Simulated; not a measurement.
## NbRu: strain and displacement

```xyz
2
Lattice="3.0000 0.0000 0.0000 0.0000 3.0000 0.0000 0.0000 0.0000 3.3800" Properties=species:S:1:pos:R:3 pbc="T T T"
Nb    0.0000    0.0000    0.0000
Ru    1.5000    1.5000    1.6900
```

Atoms are numbered in the order listed.

The cell comes from COD entry 1538200, which wasn't checked; take it as a given geometry.

Spin polarisation is left out, and whether a magnetic state lies lower isn't shown here.

The calculation used an electronic-structure code, DFT, PBE, all-electron PAW with datasets made for the crystal, scalar-relativistic.

Sampling and basis: a Γ-centred 11×11×10 k mesh, Fermi–Dirac smearing of 0.05 eV, cutoff 260 eV (chosen by the program for this cell), no spin polarisation.

The unchanged cell is at 12.93 GPa.

In a metal, stresses and small energies carry noise from the k mesh.

x, y and z are the Cartesian axes of the cell as listed; fractional coordinates follow a strain, and an engineering shear is twice the off-diagonal strain component.

With xy engineering shear strain of -4 %: energy change +5 meV/atom; stress change (xx, yy, zz, yz, xz, xy) 0.21, 0.21, 0.38, 0.00, 0.00, 2.54 GPa, compression positive.

Problem. With this change (z strained by +1 % at fixed volume), what becomes of the energy and stress?

Solution. Energy change under 1 meV/atom; stress change (xx, yy, zz, yz, xz, xy) 0.34, 0.34, -0.56, 0.00, 0.00, 0.00 GPa, compression positive.

Problem. With this change (atom 2 (Ru) moved by (0.0000, 0.0000, 0.2000) Å), what becomes of the energy and stress and forces?

Solution. Energy change +53 meV/atom; stress change (xx, yy, zz, yz, xz, xy) 3.43, 3.43, 2.73, 0.00, 0.00, 0.00 GPa, compression positive; change of the force on Ru2 (0.000, 0.000, -1.259) eV/Å.

Problem. What force constant does this one finite step give for Ru2 along its displacement (all its periodic images move with it)?

Solution. k = −ΔF·u/|u|² = 6.29 eV/Å², so the force pulls the atom back.

Cost: 4 timed runs behind this (inputs of 2 atoms) took 17 to 31 s of wall time each, on one thread of Arm Neoverse V2 (where recorded). Launch command: `dft run input.yaml --threads 1 --pin off --max-ram 2048MiB --backend cpu --events-out ev --progress --plain --runs-dir out`. Some hosts were shared with other jobs. The program was a development build.
